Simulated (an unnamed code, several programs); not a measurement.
Ba2LaNbO6 (from a published structure), relaxed with r2SCAN in the unnamed code (plane waves, PAW): space group C2/m (No. 12), monoclinic; a = 10.528 Å, b = 6.092 Å, c = 6.171 Å, β = 125.1° in the conventional setting, 16.19 Å³ an atom. Ba has 12 O at 2.69–3.49 Å; La has 6 O at 2.39 Å; Nb has 6 O at 2.00–2.01 Å; O has 1 Nb at 2.00 Å and 1 La at 2.39 Å and 4 Ba at 2.69–3.49 Å; O has 1 Nb at 2.01 Å and 1 La at 2.39 Å and 4 Ba at 2.78–3.39 Å. The cell was then scaled with its shape and fractional coordinates held, which makes it stiffer than a relaxed compression. Spin-unpolarised calculation; the starting structure is a published one, and the numbers are computed.

```
V (Å³/atom)  E (meV/atom)
     15.216         29.06
     15.701          6.89
     16.187          0.00
     17.158         23.35
```

Question: Pass a cubic E = c₀ + c₁u + c₂u² + c₃u³, with u = V − 16.066 Å³, through these points.

Answer: c₀ = 0.40, c₁ = -6.777, c₂ = 28.960, c₃ = -3.2138 (meV and Å³).

Question: Where is the minimum, and what bulk modulus follows?

Answer: dE/du = 0 at u = +0.119, so V₀ = 16.19 Å³. B = V₀ d²E/dV² = 16.19 × (2c₂ + 6c₃u) = 16.19 × 55.618 = 900 meV/Å³, and 1 meV/Å³ is 0.16022 GPa: 144 GPa. A third-order Birch-Murnaghan fit to all five points gives 16.19 Å³ and 143 GPa.

Question: Predict the energy and the pressure at the withheld volume, 16.672 Å³.

Answer: With u = +0.606: E ≈ 6.21 meV and P = −dE/dV ≈ -3.97 GPa. The run gives 6.13 meV and, from its stress, -3.95 GPa.

Cost: 5 of the runs behind this (r2SCAN single point; inputs of 10 atoms) took 15 to 17 s of wall time each (median 16 s), on 2 threads of Arm Neoverse V2. Launch command: `dft run input.yaml --threads 2 --pin off --max-ram 3686MiB --backend cpu --events-out ev --progress --plain --runs-dir out`. The hosts were shared with other jobs. The unnamed code was a development build.
